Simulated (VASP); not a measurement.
Here is a VASP 6.6.1 calculation.

Contents of POSCAR:

```
WS2
1.0
    3.1872567777      0.0000000000      0.0000000000
   -1.5936283888      2.7602453338      0.0000000000
    0.0000000000      0.0000000000     21.1250000000
  S               W
     2     1
Direct
     0.3333333300000021    0.6666666699999979    0.4256141043553754
     0.3333333300000021    0.6666666699999979    0.5743858956446246
     0.6666666699999979    0.3333333300000021    0.5000000000000000
```

Contents of INCAR.step1:

```
ALGO = Fast
EDIFF = 1E-8
EDIFFG = -0.002
ENCUT = 600
GGA = PE
IBRION = 2
ISIF = 2
ISMEAR = 0
LASPH = True
LATTICE_CONSTRAINTS = .TRUE. .TRUE. .FALSE.
LCHARG = False
LREAL = False
LWAVE = False
NELM = 80
NSW = 40
PREC = Accurate
SIGMA = 0.03
```

File INCAR.step2:

```
ALGO = Fast
EDIFF = 1E-8
ENCUT = 600
GGA = PE
IBRION = 6
ISIF = 2
ISMEAR = 0
LASPH = True
LATTICE_CONSTRAINTS = .TRUE. .TRUE. .FALSE.
LCHARG = False
LREAL = False
LWAVE = False
NELM = 80
NFREE = 2
NSW = 1
POTIM = 0.015
PREC = Accurate
SIGMA = 0.03
```

The input KPOINTS:

```
k-points
0
Gamma
  12 12 1
```

Potentials or basis: VASP PAW PBE potentials, release 64 (S, W_sv).

Launch:

```sh
$ cat potpaw_PBE.64/S/POTCAR potpaw_PBE.64/W_sv/POTCAR > POTCAR
$ cp INCAR.step1 INCAR
$ mpirun -np 1 vasp_std > vasp.out
$ cp CONTCAR POSCAR
$ cp INCAR.step2 INCAR
$ mpirun -np 1 vasp_std > vasp.out
```

Q: What does it give for the highest phonon frequency at Γ, LO-TO splitting left out?

A: 426 cm⁻¹.

Phonon frequencies in cm⁻¹ (negative: imaginary):
```csv
q point,frequencies
"(0.000, 0.000, 0.000)",0 0 0 287 287 344 344 406 426
```

Spin-orbit coupling is left out, which matters for the levels of W.

Run time: the PBE phonon run behind this took 31 min on one MPI rank of Intel Xeon Platinum 8488C (Sapphire Rapids). The host was shared, so the time is rough.
